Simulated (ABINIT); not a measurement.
# BiClO (P4/nmm) in ABINIT: single point with LDA

Aim: the single point of BiClO with LDA.

All numbers are computed with ABINIT 10.8.3 (patched build); they aren't measurements. Logs are shortened: lines on timing, memory, paths and dates and some standing lists are left out, and cuts for length are marked. The log counts tension as positive stress, the text compression.

**1. Starting point**

Symmetry: P4/nmm, No. 129, tetragonal system. Conventional cell: a = 3.886 Å, b = 3.886 Å, c = 7.349 Å, α = 90.00°, β = 90.00°, γ = 90.00°. Bi (site symmetry 4mm) is surrounded by 4 O at 2.31 Å. Around Cl (site symmetry 4mm) lie 5 Bi at 3.06 to 3.50 Å and 4 O at 3.24 Å and 4 Cl at 3.50 Å. O (site symmetry -4m2) has 4 Bi at 2.31 Å as nearest neighbours.

**2. Single point, LDA**

The input, run.abi:

```
# Pseudopotentials
pp_dirpath "./"
pseudos "Bi.upf, Cl.upf, O.upf"

# Structure
acell 3.88551 3.88551 7.3489 Angstrom
rprim
     1.0000000000     0.0000000000     0.0000000000
     0.0000000000     1.0000000000     0.0000000000
     0.0000000000     0.0000000000     1.0000000000
ntypat 3
znucl 83 17 8
natom 6
typat 1 1 2 2 3 3
xred
     0.0000000000     0.5000000000     0.6709600000
     0.5000000000     0.0000000000     0.3290400000
     0.5000000000     0.0000000000     0.8528000000
     0.0000000000     0.5000000000     0.1472000000
     0.5000000000     0.5000000000     0.5000000000
     0.0000000000     0.0000000000     0.5000000000

# Plane-wave basis
ecut 35.0

# k points
kptopt 1
ngkpt 5 5 3
nshiftk 1
shiftk 0.0 0.0 0.0

# Exchange and correlation
ixc 7

# Bands and occupations
nband 34
occopt 3
tsmear 0.05 eV

# SCF cycle
nstep 100
tolvrs 1.0e-10

# Output
iomode 3
prtwf 0
prtden 0
prteig 0
prtebands 0
prtvol 2
```

Potentials or basis: PseudoDojo NC SR LDA v0.4.1 standard.

On the command line:

```
$ mpirun --bind-to none -np 4 abinit run.abi > log 2>&1
```

run.abo:

```text
.Version 10.8.3 of ABINIT
 Symmetries : space group P4/n m m (#129); Bravais tP (primitive tetrag.)
================================================================================
 Values of the parameters that define the memory need of the present run
     intxc =       0    ionmov =       0      iscf =       7    lmnmax =       6
     lnmax =       6     mgfft =      75  mpssoang =       3    mqgrid =    3699
     natom =       6  nloc_mem =       1    nspden =       1   nspinor =       1
    nsppol =       1      nsym =      16    n1xccc =    2501    ntypat =       3
    occopt =       3   xclevel =       1
       mpw =        7422          nfft =      120000          nkpt =          12
================================================================================
================================================================================

--------------------------------------------------------------------------------
------------- Echo of variables that govern the present computation ------------
--------------------------------------------------------------------------------
 -outvars: echo values of preprocessed input variables --------
            acell      7.3425497595E+00  7.3425497595E+00  1.3887408327E+01 Bohr
              amu      2.08980370E+02  3.54527000E+01  1.59994000E+01
             ecut      3.50000000E+01 Hartree
              ixc           7
         kptrlatt        5    0    0      0    5    0      0    0    3
          kptrlen      3.67127488E+01
            natom           6
            nband          34
            ngfft          40      40      75
             nkpt          12
            nstep         100
             nsym          16
           ntypat           3
           occopt           3
           prtden           0
        prtebands           0
           prteig           0
           prtvol           2
            prtwf           0
          spgroup         129
           tolvrs      1.00000000E-10
           tsmear      1.83746611E-03 Hartree
            typat      1  1  2  2  3  3
           xangst      0.0000000000E+00  1.9427550000E+00  4.9308179440E+00
                       1.9427550000E+00  0.0000000000E+00  2.4180820560E+00
                       1.9427550000E+00  0.0000000000E+00  6.2671419200E+00
                       0.0000000000E+00  1.9427550000E+00  1.0817580800E+00
                       1.9427550000E+00  1.9427550000E+00  3.6744500000E+00
                       0.0000000000E+00  0.0000000000E+00  3.6744500000E+00
            xcart      0.0000000000E+00  3.6712748797E+00  9.3178954909E+00
                       3.6712748797E+00  0.0000000000E+00  4.5695128358E+00
                       3.6712748797E+00  0.0000000000E+00  1.1843181821E+01
                       0.0000000000E+00  3.6712748797E+00  2.0442265057E+00
                       3.6712748797E+00  3.6712748797E+00  6.9437041633E+00
                       0.0000000000E+00  0.0000000000E+00  6.9437041633E+00
             xred      0.0000000000E+00  5.0000000000E-01  6.7096000000E-01
                       5.0000000000E-01  0.0000000000E+00  3.2904000000E-01
                       5.0000000000E-01  0.0000000000E+00  8.5280000000E-01
                       0.0000000000E+00  5.0000000000E-01  1.4720000000E-01
                       5.0000000000E-01  5.0000000000E-01  5.0000000000E-01
                       0.0000000000E+00  0.0000000000E+00  5.0000000000E-01
            znucl       83.00000   17.00000    8.00000

================================================================================

 chkinp: Checking input parameters for consistency.

================================================================================
== DATASET  1 ==================================================================

--- !DatasetInfo
iteration_state: {dtset: 1, }
dimensions: {natom: 6, nkpt: 12, mband: 34, nsppol: 1, nspinor: 1, nspden: 1, mpw: 7422, }
cutoff_energies: {ecut:  35.0, pawecutdg:  -1.0, }
electrons: {nelect:   5.60000000E+01, charge:   0.00000000E+00, occopt:   3.00000000E+00, tsmear:   1.83746611E-03, }
meta: {optdriver: 0, ionmov: 0, optcell: 0, iscf: 7, paral_kgb: 0, }
...

 Exchange-correlation functional for the present dataset will be:
  LDA: Perdew-Wang 92 LSD fit to Ceperley-Alder data - ixc=7
  J.P.Perdew and Y.Wang, PRB 45, 13244 (1992)

 Real(R)+Recip(G) space primitive vectors, cartesian coordinates (Bohr,Bohr^-1):
 R(1)=  7.3425498  0.0000000  0.0000000  G(1)=  0.1361925  0.0000000  0.0000000
 R(2)=  0.0000000  7.3425498  0.0000000  G(2)=  0.0000000  0.1361925  0.0000000
 R(3)=  0.0000000  0.0000000 13.8874083  G(3)=  0.0000000  0.0000000  0.0720077
 Unit cell volume ucvol=  7.4871236E+02 bohr^3
 Angles (23,13,12)=  9.00000000E+01  9.00000000E+01  9.00000000E+01 degrees

 getcut: wavevector=  0.0000  0.0000  0.0000  ngfft=  40  40  75
         ecut(hartree)=     35.000   => boxcut(ratio)=   2.00084

--- Pseudopotential description ------------------------------------------------
- pspini: atom type   1  psp file is ./Bi.upf
12 -1012 2 -1 1454                            pspcod,pspxc,lmax,lloc,mmax
[... 157 lines left out ...]
  4.33E-16 4.04E-16 3.71E-16 2.88E-16 1.32E-16 4.99E-16 8.07E-16 3.50E-15
  8.86E-15 2.68E-14
   0.4000  0.4000  0.3333    1  1.80851E-14 kpt; spin; max resid(k); each band:
  1.18E-18 1.15E-18 2.71E-18 2.87E-18 3.00E-18 1.60E-18 3.36E-18 3.66E-18
  8.52E-19 5.84E-19 3.74E-17 3.36E-17 4.01E-16 4.10E-16 1.97E-17 3.31E-17
  1.84E-16 1.60E-16 2.30E-16 2.10E-16 1.93E-16 3.12E-16 3.53E-16 3.29E-16
  4.39E-16 2.02E-16 3.84E-16 4.71E-18 1.77E-16 2.14E-16 2.62E-15 1.59E-14
  1.58E-15 1.81E-14
 reduced coordinates (array xred) for    6 atoms
       0.000000000000      0.500000000000      0.670960000000
       0.500000000000      0.000000000000      0.329040000000
       0.500000000000      0.000000000000      0.852800000000
       0.000000000000      0.500000000000      0.147200000000
       0.500000000000      0.500000000000      0.500000000000
       0.000000000000      0.000000000000      0.500000000000
 rms dE/dt=  1.0549E-02; max dE/dt=  3.0485E-02; dE/dt below (all hartree)
    1       0.000000000000      0.000000000000      0.008494770298
    2       0.000000000000      0.000000000000     -0.008494770298
    3       0.000000000000      0.000000000000      0.030484644052
    4       0.000000000000      0.000000000000     -0.030484644052
    5       0.000000000000      0.000000000000      0.000000000000
    6       0.000000000000      0.000000000000      0.000000000000

 cartesian coordinates (angstrom) at end:
    1      0.00000000000000     1.94275500000000     4.93081794400000
    2      1.94275500000000     0.00000000000000     2.41808205600000
    3      1.94275500000000     0.00000000000000     6.26714192000000
    4      0.00000000000000     1.94275500000000     1.08175808000000
    5      1.94275500000000     1.94275500000000     3.67445000000000
    6      0.00000000000000     0.00000000000000     3.67445000000000

 cartesian forces (hartree/bohr) at end:
    1     -0.00000000000000    -0.00000000000000    -0.00061168866776
    2     -0.00000000000000    -0.00000000000000     0.00061168866776
    3     -0.00000000000000    -0.00000000000000    -0.00219512837349
    4     -0.00000000000000    -0.00000000000000     0.00219512837349
    5     -0.00000000000000    -0.00000000000000    -0.00000000000000
    6     -0.00000000000000    -0.00000000000000    -0.00000000000000
 frms,max,avg= 7.5958699E-04 2.1951284E-03   0.000E+00  0.000E+00  0.000E+00 h/b

 cartesian forces (eV/Angstrom) at end:
    1     -0.00000000000000    -0.00000000000000    -0.03145429596944
    2     -0.00000000000000    -0.00000000000000     0.03145429596944
    3     -0.00000000000000    -0.00000000000000    -0.11287803941749
    4     -0.00000000000000    -0.00000000000000     0.11287803941749
    5     -0.00000000000000    -0.00000000000000    -0.00000000000000
    6     -0.00000000000000    -0.00000000000000    -0.00000000000000
 frms,max,avg= 3.9059534E-02 1.1287804E-01   0.000E+00  0.000E+00  0.000E+00 e/A
 length scales=  7.342549759476  7.342549759476 13.887408326684 bohr
              =  3.885510000000  3.885510000000  7.348900000000 angstroms
 Fermi (or HOMO) energy (hartree) =   0.17759   Average Vxc (hartree)=  -0.40539
 Eigenvalues (hartree) for nkpt=  12  k points:
 kpt#   1, nband= 34, wtk=  0.01333, kpt=  0.0000  0.0000  0.0000 (reduced coord)
  -0.67076   -0.66348   -0.66348   -0.66309   -0.66293   -0.66159   -0.66077   -0.66067
  -0.66067   -0.65971   -0.54113   -0.43961   -0.37244   -0.36098   -0.21728   -0.12082
  -0.03927   -0.03927    0.05536    0.06694    0.07185    0.07185    0.07590    0.07590
   0.09049    0.09049    0.09229    0.09938    0.23814    0.26300    0.32006    0.32006
   0.39002    0.39007
      occupation numbers for kpt#   1
   2.00000    2.00000    2.00000    2.00000    2.00000    2.00000    2.00000    2.00000
   2.00000    2.00000    2.00000    2.00000    2.00000    2.00000    2.00000    2.00000
   2.00000    2.00000    2.00000    2.00000    2.00000    2.00000    2.00000    2.00000
   2.00000    2.00000    2.00000    2.00000    0.00000    0.00000    0.00000    0.00000
   0.00000    0.00000
 kpt#   2, nband= 34, wtk=  0.05333, kpt=  0.2000  0.0000  0.0000 (reduced coord)
  -0.67033   -0.66337   -0.66333   -0.66326   -0.66232   -0.66213   -0.66158   -0.66133
  -0.66021   -0.65988   -0.53047   -0.44688   -0.36778   -0.35728   -0.22441   -0.14331
  -0.03515   -0.02917    0.02510    0.04662    0.05454    0.06301    0.07482    0.07978
   0.09048    0.10855    0.10981    0.11248    0.27295    0.28513    0.30251    0.31176
[... 112 lines left out ...]
   2.00000    2.00000    2.00000    2.00000    2.00000    2.00000    2.00000    2.00000
   2.00000    2.00000    2.00000    2.00000    0.00000    0.00000    0.00000    0.00000
   0.00000    0.00000
 kpt#  12, nband= 34, wtk=  0.10667, kpt=  0.4000  0.4000  0.3333 (reduced coord)
  -0.67048   -0.66988   -0.66238   -0.66215   -0.66074   -0.66067   -0.66062   -0.66060
  -0.66060   -0.66032   -0.47999   -0.46848   -0.35083   -0.34815   -0.23646   -0.22450
  -0.04696   -0.03514   -0.00088    0.03145    0.03604    0.05607    0.06437    0.07402
   0.09028    0.09483    0.09985    0.10246    0.27073    0.29692    0.33446    0.34966
   0.36485    0.37007
      occupation numbers for kpt#  12
   2.00000    2.00000    2.00000    2.00000    2.00000    2.00000    2.00000    2.00000
   2.00000    2.00000    2.00000    2.00000    2.00000    2.00000    2.00000    2.00000
   2.00000    2.00000    2.00000    2.00000    2.00000    2.00000    2.00000    2.00000
   2.00000    2.00000    2.00000    2.00000    0.00000    0.00000    0.00000    0.00000
   0.00000    0.00000
 Total charge density [el/Bohr^3]
)     Maximum=    9.3233E-01  at reduced coord.    0.0000    0.6000    0.6400
)Next maximum=    9.3233E-01  at reduced coord.    0.9000    0.5000    0.6400
)     Minimum=    1.0880E-03  at reduced coord.    0.5000    0.0000    0.3333
)Next minimum=    1.0880E-03  at reduced coord.    0.0000    0.5000    0.6667
   Integrated=    5.6000E+01

--- !EnergyTerms
iteration_state     : {dtset: 1, }
comment             : Components of total free energy in Hartree
kinetic             :  1.11751430726017E+02
hartree             :  5.90191389960504E+01
xc                  : -6.00132716649025E+01
Ewald energy        : -1.45560142757697E+02
psp_core            :  8.65653298696668E+00
local_psp           : -1.72326555201696E+02
non_local_psp       : -3.13070731365691E+01
internal            : -2.29779940051831E+02
'-kT*entropy'       : -4.78192217885766E-14
total_energy        : -2.29779940051831E+02
total_energy_eV     : -6.25263070032874E+03
band_energy         : -1.61257472295507E+01
...

 Cartesian components of stress tensor (hartree/bohr^3)
  sigma(1 1)=  1.14871441E-04  sigma(3 2)=  0.00000000E+00
  sigma(2 2)=  1.14871441E-04  sigma(3 1)=  0.00000000E+00
  sigma(3 3)=  1.01405597E-04  sigma(2 1)=  0.00000000E+00

-Cartesian components of stress tensor (GPa)         [Pressure= -3.2476E+00 GPa]
- sigma(1 1)=  3.37963446E+00  sigma(3 2)=  0.00000000E+00
- sigma(2 2)=  3.37963446E+00  sigma(3 1)=  0.00000000E+00
- sigma(3 3)=  2.98345567E+00  sigma(2 1)=  0.00000000E+00

== END DATASET(S) ==============================================================
================================================================================

 -outvars: echo values of variables after computation  --------
            acell      7.3425497595E+00  7.3425497595E+00  1.3887408327E+01 Bohr
           etotal     -2.2977994005E+02
            fcart     -0.0000000000E+00 -0.0000000000E+00 -6.1168866776E-04
                      -0.0000000000E+00 -0.0000000000E+00  6.1168866776E-04
                      -0.0000000000E+00 -0.0000000000E+00 -2.1951283735E-03
                      -0.0000000000E+00 -0.0000000000E+00  2.1951283735E-03
                      -0.0000000000E+00 -0.0000000000E+00 -0.0000000000E+00
                      -0.0000000000E+00 -0.0000000000E+00 -0.0000000000E+00
           strten      1.1487144052E-04  1.1487144052E-04  1.0140559710E-04
                       0.0000000000E+00  0.0000000000E+00  0.0000000000E+00
           xangst      0.0000000000E+00  1.9427550000E+00  4.9308179440E+00
                       1.9427550000E+00  0.0000000000E+00  2.4180820560E+00
                       1.9427550000E+00  0.0000000000E+00  6.2671419200E+00
                       0.0000000000E+00  1.9427550000E+00  1.0817580800E+00
                       1.9427550000E+00  1.9427550000E+00  3.6744500000E+00
                       0.0000000000E+00  0.0000000000E+00  3.6744500000E+00
             xred      0.0000000000E+00  5.0000000000E-01  6.7096000000E-01
                       5.0000000000E-01  0.0000000000E+00  3.2904000000E-01
                       5.0000000000E-01  0.0000000000E+00  8.5280000000E-01
                       0.0000000000E+00  5.0000000000E-01  1.4720000000E-01
                       5.0000000000E-01  5.0000000000E-01  5.0000000000E-01
                       0.0000000000E+00  0.0000000000E+00  5.0000000000E-01
 Calculation completed.
```

Run time: 62 s. Hardware: 4 MPI ranks of Intel Xeon Platinum 8259CL at 2.50GHz (Skylake/Cascade Lake), shared host; peak memory 0.36 GiB.

What came out:

| Item | Value |
| --- | --- |
| Free energy | -6252.6307 eV |
| Largest force | 0.113 eV/Å |
| Band gap on the k mesh | 2.61 eV, indirect (least direct gap 3.03 eV) |
| Valence electrons inside the program's atomic spheres | Bi 10.66; Cl 5.04; O 6.15 |

Forces in eV/Å, atoms in the order of the input:
```
Bi   0.000  0.000 -0.031
Bi   0.000  0.000  0.031
Cl   0.000  0.000 -0.113
Cl   0.000  0.000  0.113
O    0.000  0.000  0.000
O    0.000  0.000  0.000
```

Levels at points of the mesh, in eV from the valence-band top:
```tsv
k point	band 26	band 27	band 28	band 29	band 30	band 31
(0.00, 0.00, 0.00)	-1.03	-0.98	-0.79	2.99	3.67	5.22
```

Caveat: the cutoff is too short for stress, so the log's stress isn't used; spin-orbit coupling is left out, which as a rule narrows the gap of such compounds by several tenths of an eV; an odd mesh through Γ misses points on the zone boundary, where band edges often lie.
